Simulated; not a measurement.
Crystal: ZrO2.

```
Zr O
1.0
     5.26000    0.00000    0.00000
     0.00000    5.06800    0.00000
     0.00000    0.00000    5.07700
Zr O
4 8
Direct
  0.53000 0.73300 0.25000
  0.47000 0.26700 0.75000
  0.03000 0.26700 0.25000
  0.97000 0.73300 0.75000
  0.72900 0.46300 0.50000
  0.27100 0.53700 0.00000
  0.22900 0.53700 0.50000
  0.77100 0.46300 0.00000
  0.86100 0.93200 0.39400
  0.13900 0.06800 0.89400
  0.36100 0.06800 0.39400
  0.63900 0.93200 0.89400
```

Measurements of this composition are mostly on another form, of space group No. 14.

Base run:

| Quantity | Value |
| --- | --- |
| Program | unnamed code |
| Functional | PBE |
| Potentials or basis | built-in PAW |
| Cutoff | 420 eV (not typed: the program's choice for these potentials) |
| k mesh | 7 × 7 × 7 |
| Occupations | fermi-dirac, width 0.05 eV |
| Spin | no spin polarisation |

Its results: band gap on the k mesh 3.89 eV, indirect (least direct gap 4.04 eV); pressure 6.2 GPa; largest force 0.236 eV/Å.

Question: The run is repeated on the same cell with these changes: functional from PBE to r2SCAN; cutoff from 420 eV (not typed: the program's choice for these potentials) to 500 eV (not typed: the program's choice for these potentials); k mesh from 7 × 7 × 7 to 5 × 5 × 5. What comes out?

Answer: Band gap on the k mesh 4.39 eV, indirect (least direct gap 4.59 eV); pressure 2.5 GPa; largest force 0.230 eV/Å.

Several settings changed at once, so the effect can't be laid on one alone.

Caveats: odd divisions of the mesh miss points on the zone boundary, where band edges often lie, so the gap on the mesh can be too wide (some runs); the PAW data sets come from PBE, with cores solved anew for the run's functional, which leaves a small shift of forces and pressure (some runs).

Wall time of the runs with 12 atoms in the input: PBE single point, 32 s; r2SCAN band structure, 1.7 min. They ran on 4 threads of Arm Neoverse N1. Launch command: `dft run input.yaml --threads 4 --pin off --max-ram 11264MiB --backend cpu --events-out ev --progress --plain --runs-dir out`. This isn't a like-for-like benchmark. The hosts were shared with other jobs. The program was a development build.
